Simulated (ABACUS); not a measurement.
LiBr:

```
CELL_PARAMETERS angstrom
-2.75065 0.00000 2.75065
0.00000 2.75065 2.75065
-2.75065 2.75065 0.00000
ATOMIC_POSITIONS crystal
Br 0.50000 0.50000 0.50000
Li 0.00000 0.00000 0.00000
```

```yaml
Program: ABACUS 3.10.1
Task: relaxation of cell and atoms
Functional: LDA
Potentials_or_basis: PseudoDojo NC SR 0.4.1 LDA standard
Cutoff: 1007 eV
Density_cutoff: 4027 eV
Basis: plane waves
k_mesh: 6 × 6 × 6
Occupations: fermi-dirac, width 0.05 eV
Spin: no spin polarisation
```

At the start: pressure -2.8 GPa; volume 20.81 Å³/atom.

**Question.** Where does the relaxation end?

**Answer.** Over 3 steps the energy falls by 20.2 meV/atom and the volume is 18.73 Å³/atom (-10.0 %); space group Fm-3m (No. 225, to 0.05 Å).

Step by step:
```tsv
step	energy change (eV)	largest force (eV/Å)	pressure (GPa)	volume (Å³)
1	0.0000	0.0000	-2.82	41.62
2	-0.0307	0.0000	-1.53	39.38
3	-0.0404	0.0000	-0.02	37.45
```

Final structure:
```
Br Li
1.0
    -2.65547    0.00000    2.65547
     0.00000    2.65547    2.65547
    -2.65547    2.65547    0.00000
Br Li
1 1
Direct
  0.50000 0.50000 0.50000
  0.00000 0.00000 0.00000
```

Caveat: the volume moved by -10 % from the deposited cell, more than functionals usually miss.

The LDA cell relaxation behind this (2 atoms in its input) took 4.4 s (wall time) on 4 MPI ranks of Intel Xeon 6975P-C (Granite Rapids). Command: `OMP_NUM_THREADS=1 mpirun -np 4 abacus > log`. The host was shared with other jobs, which can slow a run.
